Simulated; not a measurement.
EuSe, DFT, PBE, all-electron LAPW, scalar-relativistic, run on 1 thread of Arm Neoverse V1 on a shared host.

The cell is COD entry 1537358, as deposited and not checked against the literature; nothing was relaxed. It is an old determination, and later ones may differ. The listed cell was then made from it by scaling, straining or moving an atom.

Command: `dft run input.yaml --threads 1 --pin off --max-ram 3072MiB --backend cpu --events-out ev --progress --plain --runs-dir out`

```yaml
crystal:
  lattice:
    - [0.0, 3.047251639, 3.047251639]
    - [3.047251639, 0.0, 3.047251639]
    - [3.047251639, 3.047251639, 0.0]
  atoms:
    - { symbol: Eu, position: [0.0, 0.0, 0.0], spin: 7.0 }
    - { symbol: Se, position: [0.5, 0.5, 0.5] }
magnetization:
  spin_polarized: true
kpoints:
  mp_grid: { grid: [12, 12, 12] }
scf:
  occupations: { method: fermi_dirac, width: 0.08 }
hamiltonian:
  xc: pbe
  pseudopotentials: { kind: all_electron, lapw: { basis_error: 0.0005 } }
output:
  forces: true
  stress: true
  eigenvalues: true
```

Problem. How large is the problem that the program sets up?

Solution. 72 irreducible k-points, 531 plane waves at Γ, 39 bands.

Problem. About how long does it take?

Solution. 88 s of wall time for 13 SCF iterations. Times on shared machines scatter by tens of per cent.

Problem. And the same cell and mesh by PAW (frozen-core files), asked for forces, stress, eigenvalues, efg, on the same hardware?

Solution. 26 s.

Problem. And the same cell and mesh by crystal-made all-electron datasets, asked for forces, stress, eigenvalues, efg, on the same hardware?

Solution. 40 s.
